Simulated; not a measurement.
TaRu

```
Ta Ru
1.0
     3.04096    0.00000    0.00000
     0.00000    3.04096    0.00000
     0.00000    0.00000    3.40983
Ta Ru
1 1
Direct
  0.50000 0.50000 0.50000
  0.00000 0.00000 0.00000
```

Atoms are numbered in the order listed.

The cell is the one relaxed in the Materials Project (mp-1601), not relaxed further here; entries there can be hypothetical.

Spin polarisation is left out, and whether a magnetic state lies lower isn't shown here.

Spin–orbit coupling is left out, though it moves levels of the heavy atoms by tenths of an eV or more.

Levels of theory: DFT, r2SCAN, all-electron LAPW, scalar-relativistic; DFT, r2SCAN, PAW with the program's default frozen-core files, scalar-relativistic.

For LAPW: a Γ-centred 11×11×10 k mesh, Fermi–Dirac smearing of 0.05 eV, basis error target 0.25 meV/atom, no spin polarisation. PAW takes a cutoff of 500 eV at this cell (files made with PBE, cores remade for this functional). The runs share mesh, smearing and spin set-up. Values come from LAPW unless marked.

| Quantity | Value |
| --- | --- |
| Pressure at this cell | -0.33 GPa |
| Band gap | none: with an odd electron count and no spin polarisation the bands can't all be full, a metal in this set-up (spin order or a larger cell could open a gap) |
| Stress xx, yy, zz (compression positive) | -0.17, -0.17, -0.66 GPa |
| Density of states at the Fermi level (0.2 eV bin) | 1.97 states/eV per cell |
| Löwdin charges (with 0.23 e of the cell spilling out of the atomic basis, so their sizes and signs hang on that basis) | Ta1 0.32, Ru2 -0.09 e |
| Bader charges (from the PAW run) | Ta1 +1.20, Ru2 -1.20 e |
| Volume per atom | 15.77 Å³ |

Of two timed runs behind this (inputs of 2 atoms), the shorter took 27 s of wall time and the longer 75 s, on one thread (processor not recorded). Launch command: `dft run input.yaml --threads 1 --pin off --max-ram 2048MiB --backend cpu --events-out ev --progress --plain --runs-dir out`. The program was a development build.
